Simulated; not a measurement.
# HgTe: a single-point run

Wanted: a converged single-point run for HgTe, and a check of what comes out. The structure is shown as the input types it.

Method: density functional or hybrid calculation with the settings of its input, plane waves (as first typed).

1 further run of the same task is left out (it didn't finish).

## 1. The system as given

It takes space group P3_221 (No. 154, trigonal). The conventional cell has a = 4.563 Å, b = 4.563 Å, c = 10.292 Å, α = 90.00°, β = 90.00°, γ = 120.00°. Around Hg (site symmetry 2) lie 2 Te at 2.72 Å. Te (site symmetry 2) is surrounded by 2 Hg at 2.72 Å.

Structure file:

```xyz
6
Lattice="4.5631 0.0000 0.0000 -2.2815 3.9517 0.0000 0.0000 0.0000 10.2917" Properties=species:S:1:pos:R:3 pbc="T T T"
Hg    1.5242    2.6400    0.0000
Hg    1.5147    0.0000    6.8611
Hg   -0.7574    1.3118    3.4306
Te    1.2071    2.0908    5.1458
Te    2.1488    0.0000    1.7153
Te   -1.0744    1.8609    8.5764
```

## 2. Input and run

input.yaml

```yaml
crystal:
  lattice:
    - [4.5630849862, 0.0, 0.0]
    - [-2.2815424931, 3.9517475177, 0.0]
    - [0.0, 0.0, 10.2916973714]
  atoms:
    - { symbol: Hg, position: [0.6680495761, 0.6680495761, 0.0] }
    - { symbol: Hg, position: [0.3319504239, 0.0, 0.6666666667] }
    - { symbol: Hg, position: [0.0, 0.3319504239, 0.3333333333] }
    - { symbol: Te, position: [0.5290897809, 0.5290897809, 0.5] }
    - { symbol: Te, position: [0.4709102191, 0.0, 0.1666666667] }
    - { symbol: Te, position: [0.0, 0.4709102191, 0.8333333333] }
kpoints:
  mp_grid: { grid: [6, 6, 2] }
hamiltonian:
  xc: pbesol
scf:
  occupations: { method: fixed }
  n_extra_bands: 5
  max_iter: 59
output:
  forces: true
  stress: true
  eigenvalues: true
basis:
  ecutwfc: 80
```

Command:

```
dft run input.yaml --threads 4 --pin off --max-ram 4608MiB --backend cpu --events-out ev --progress --plain --runs-dir out
```

Q: Will this input give a usable result? If not, why, and what should change?

This run ends as converged, with warnings (cutoff below recommended, metallic iterate, unresolved pair at count). It gives a pressure of -89 GPa and a largest force of 8.8 eV/Å, which is large.

Look at the input: basis.ecutwfc is 80. The basis cutoff is far too low: the plane waves can't represent the orbitals near the cores. The potentials' recommended cutoff is 420 eV.

Run again and compare: delete basis.ecutwfc (the default then holds).

Of two timed runs behind this (inputs of 6 atoms), the shorter took 1.9 s of wall time and the longer 5.6 s, on 4 threads of Intel Xeon at 2.5 GHz (Skylake/Cascade Lake). Among them: PBEsol single point, 5.6 s. The hosts were shared, and the program was a development build.
